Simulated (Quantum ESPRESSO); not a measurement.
**LiO under changes of volume**

One of the cells (7.608 Å³/atom); the others are scaled copies at fixed shape and fractional positions:

```
O Li
1.0
     2.67161    0.00000    0.00000
     0.00000    2.67161    0.00000
     0.00000    0.00000    2.13188
O Li
1 1
Direct
  0.50000 0.50000 0.50000
  0.00000 0.00000 0.00000
```

The cell comes from a database or a generator and needn't be the stable form of this composition.

```yaml
Program: Quantum ESPRESSO 7.5
Functional: r2SCAN
Potentials_or_basis: SG15 PBE 1.2
Cutoff: 1197 eV
Density_cutoff: 4789 eV
k_mesh: 8 × 8 × 9
Occupations: fermi-dirac, width 0.05 eV
Spin: no spin polarisation
```

```csv
volume (Å³/atom),energy over the lowest point (meV/atom),pressure (GPa)
7.152,0.09,1.3
7.304,0.00,-1.1
7.456,2.00,-3.1
7.608,5.86,-5.0
7.760,?,?
7.912,18.42,-8.1
8.065,26.79,-9.5
```

**Question.** What does the run at 7.760 Å³/atom give?

**Answer.** Energy over the lowest point 11.39 meV/atom; pressure -6.7 GPa.

Worked out: A Birch-Murnaghan fit of order 3 (a polynomial in V^(-2/3)) to the other rows has its minimum at 7.23 Å³/atom with B0 = V·E''(V) = 111 GPa and B' = 4.6 at fixed shape and positions, which overstates the stiffness. It gives 11.40 meV/atom at 7.760 Å³/atom, against the run's 11.39, and -dE/dV = -6.6 GPa, against -6.7.

Energies are extrapolated to zero smearing.

Caveats: the potentials were made for another functional, which shifts forces and pressure; an odd number of electrons without spin polarisation forces a metal; a magnetic or distorted state may lie lower.

Time and hardware: 7 timed runs behind this (r2SCAN single point; inputs of 2 atoms) took 39 to 40 s of wall time each (median 40 s), on 2 MPI ranks of Intel Xeon 6975P-C (Granite Rapids). Launch command: `OMP_NUM_THREADS=1 mpirun -n 2 pw.x -nk 2 -in pw.in > pw.out`. The hosts were shared, so the times are rough.
